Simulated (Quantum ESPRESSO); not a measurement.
MnAu2 under changes of volume

One of the cells (16.196 Å³/atom); the others are scaled copies at fixed shape and fractional positions:

```
Au Mn
1.0
    -1.68150    1.68150    4.29600
     1.68150   -1.68150    4.29600
     1.68150    1.68150   -4.29600
Au Mn
2 1
Direct
  0.65000 0.65000 0.00000
  0.35000 0.35000 0.00000
  0.00000 0.00000 0.00000
```

| Quantity | Value |
| --- | --- |
| Program | Quantum ESPRESSO 7.5 |
| Functional | PBEsol |
| Potentials or basis | GBRV 1.5 PBEsol |
| Cutoff | 612 eV |
| Density cutoff | 4898 eV |
| k mesh | 11 × 11 × 11 |
| Occupations | fermi-dirac, width 0.05 eV |
| Spin | collinear spin, ferromagnetic start |
| Starting moments | [0.0, 0.0, 4.0] μB |

```csv
volume (Å³/atom),energy over the lowest point (meV/atom),pressure (GPa),moment (μB per cell),largest force (eV/Å)
15.224,38.12,12.0,3.91,2.638
15.548,?,?,?,?
15.872,5.46,4.2,3.98,2.192
16.196,0.00,1.0,4.02,1.994
16.520,0.58,-1.8,4.06,1.812
16.843,6.54,-4.4,4.09,1.642
17.167,17.31,-6.6,4.11,1.484
```

Question: What does the run at 15.548 Å³/atom give?

Answer: Energy over the lowest point 17.84 meV/atom; pressure 7.9 GPa; moment 3.94 μB per cell; largest force 2.406 eV/Å.

Worked out: A Birch-Murnaghan fit of order 3 (a polynomial in V^(-2/3)) to the other rows has its minimum at 16.32 Å³/atom with B0 = V·E''(V) = 145 GPa and B' = 5.2 at fixed shape and positions, which overstates the stiffness. It gives 17.89 meV/atom at 15.548 Å³/atom, against the run's 17.84, and -dE/dV = 8.0 GPa, against 7.9. A parabola through the other rows of the moment, of slope 0.121 μB per Å³/atom there, gives 3.95 μB, against the run's 3.94.

Energies are extrapolated to zero smearing.

Caveats: forces of over 1 eV/Å show positions far from the minimum, so gaps and moduli don't describe the material at rest.

Cost: 7 timed runs behind this (PBEsol single point; inputs of 3 atoms) needed 2.9 to 4.1 min of wall time each (median 3 min), on 2 MPI ranks of Arm Neoverse V2. Launch command: `OMP_NUM_THREADS=1 mpirun -n 2 pw.x -nk 2 -in pw.in > pw.out`. The hosts were shared with other jobs, which can slow a run.
